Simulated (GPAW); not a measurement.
**HoAg in GPAW: convergence with plane-wave cutoff (eV)**

The system is HoAg.

```
Ho Ag
1.0
     3.60000    0.00000    0.00000
     0.00000    3.60000    0.00000
     0.00000    0.00000    3.60000
Ho Ag
1 1
Direct
  0.50000 0.50000 0.50000
  0.00000 0.00000 0.00000
```

| Quantity | Value |
| --- | --- |
| Program | GPAW 26.7.0 |
| Task | convergence study |
| Functional | PBE |
| Potentials or basis | GPAW PAW data sets (gpaw-data 1.2.1) |
| Cutoff | 300 eV |
| Basis | pw |
| k mesh | 6 × 6 × 6 |
| Occupations | fermi-dirac, width 0.05 eV |
| Spin | collinear spin, ferromagnetic start |
| Starting moments | [4.0, 0.0] μB |

These are the settings of the first run; the series varies plane-wave cutoff (eV), with any setting tied to it.

Hardware: 1 thread of Arm Neoverse V1, with other jobs on the host.

The values tried are 300, 350, 400, 500, 600, 700, 800, 1000, 1200, loosest first. From which on does the pressure stay within 0.1 GPa of the tightest run that finished?

From 800 on.

```
plane-wave cutoff (eV)  energy less the tightest run, at zero smearing (meV/atom)  pressure (GPa)  largest site moment (μB)  SCF cycles  CPU time (s)  peak memory (GiB)
                   300                                                     278.23            1.24                      3.50          18            35               0.16
                   350                                                     187.40            0.73                      3.49          19            38               0.17
                   400                                                      99.36            1.16                      3.49          20            62               0.18
                   500                                                      21.26            3.46                      3.48          19            57               0.19
                   600                                                      15.41            3.81                      3.48          19            91               0.21
                   700                                                       7.72            3.68                      3.48          19           110               0.23
                   800                                                       2.95            3.89                      3.48          19           120               0.25
                  1000                                                       1.45            3.88                      3.48          19           170               0.29
                  1200                                                       0.00            3.95                      3.48          19           220               0.34
```

Against the tightest run, the largest site moment stays within 0.02 μB from 300 on. Not settled before the last step: the energy (to 1 meV/atom). The tightest run that finished is the yardstick and may itself not be fully converged.

Caveat, for the tightest run too: one-centre terms of the f shell are cut off; the magnetic or orbital state may not be the lowest. The state reached can hang on the start; a lower one may exist.
